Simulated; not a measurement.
BN under changes of volume

One of the cells (5.959 Å³/atom); the others are scaled copies at fixed shape and fractional positions:

```
N B
1.0
     0.00000    1.81300    1.81300
     1.81300    0.00000    1.81300
     1.81300    1.81300    0.00000
N B
1 1
Cartesian
  0.9065 0.9065 0.9065
  0.0000 0.0000 0.0000
```

The cell is a database's computed one.

| Item | Value |
| --- | --- |
| Program | unnamed code |
| Functional | r2SCAN |
| Potentials or basis | all-electron LAPW, scalar-relativistic |
| Cutoff | 446 eV (chosen from the basis error) |
| Basis error allowed | 0.001 eV/atom |
| k mesh | 13 × 13 × 13 |
| Occupations | fermi-dirac, width 0.05 eV |
| Spin | no spin polarisation |

```tsv
volume (Å³/atom)	energy over the lowest point (meV/atom)	pressure (GPa)	gap on the mesh (eV)
5.602	16.96	20.7	5.14
5.721	5.14	11.3	5.11
5.840	0.00	2.7	5.08
5.959	0.96	-5.1	5.05
6.078	?	?	?
6.198	18.98	-18.7	5.00
6.317	35.11	-24.6	4.97
```

**Question.** What does the run at 6.078 Å³/atom give?

**Answer.** Energy over the lowest point 7.46 meV/atom; pressure -12.2 GPa; gap on the mesh 5.03 eV.

Worked out: A Birch-Murnaghan fit of order 3 (a polynomial in V^(-2/3)) to the other rows has its minimum at 5.88 Å³/atom with B0 = V·E''(V) = 391 GPa and B' = 3.6. It gives 7.39 meV/atom at 6.078 Å³/atom, against the run's 7.46, and -dE/dV = -12.2 GPa, against -12.2. A straight line through the other rows of the gap, of slope -1.4 eV per unit of ln V, gives 5.02 eV, against the run's 5.03.

Energies are extrapolated to zero smearing.

Caveats: an odd mesh through Γ misses points on the zone boundary, where band edges often lie.

Time and hardware: 7 timed runs behind this (r2SCAN single point; inputs of 2 atoms) took 17 to 18 s of wall time each (median 17 s), on one thread of Arm Neoverse N1. Launch command: `dft run input.yaml --threads 1 --pin off --max-ram 3072MiB --backend cpu --events-out ev --progress --plain --runs-dir out`. The hosts were shared, so the times are rough. The program was a development build.
